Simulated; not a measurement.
Space group Pm-3m (No. 221). a = 3.388 Å, b = 3.388 Å, c = 3.388 Å, α = 90.00°, β = 90.00°, γ = 90.00°
```
atom site symmetry x y z
  Cd    1b m-3m  0.5000  0.5000  0.5000
  Au    1a m-3m  0.0000  0.0000  0.0000
```

Equation of state of this CdAu structure (not necessarily the ground state), with shape and atoms relaxed at each volume where symmetry leaves them free. It has no gap at any of these volumes. Level of theory: DFT PBE, scalar-relativistic, plane waves, PAW.

Cutoff 420 eV; k points 12×12×12 on the computed 2-atom cell (Γ-centred); Gaussian smearing, width 0.10 eV; no spin polarisation.

```csv
V (Å³/atom),E − E(largest V) (meV/atom),P (GPa)
17.115,61.24,16.90
17.699,10.28,11.31
18.282,-22.23,6.74
18.865,-39.70,3.02
19.449,-44.92,-0.02
20.032,-40.20,-2.50
20.616,-27.33,-4.52
21.394,0.00,-6.63
```

Question: Fit a third-order Birch–Murnaghan equation to E(V).

Answer: V0 = 19.44 Å³/atom, B0 = 91 GPa, B0' = 5.8.

Spin-orbit coupling is left out, which matters for the bands of heavy elements.

Time and hardware: 8 of the runs behind this (inputs of 2 atoms) needed 3.6 to 9.3 s of wall time each (median 4 s), on 1 to 2 threads of Arm Neoverse V2 (where recorded). Some hosts were shared, so the times are rough. The program was a development build.
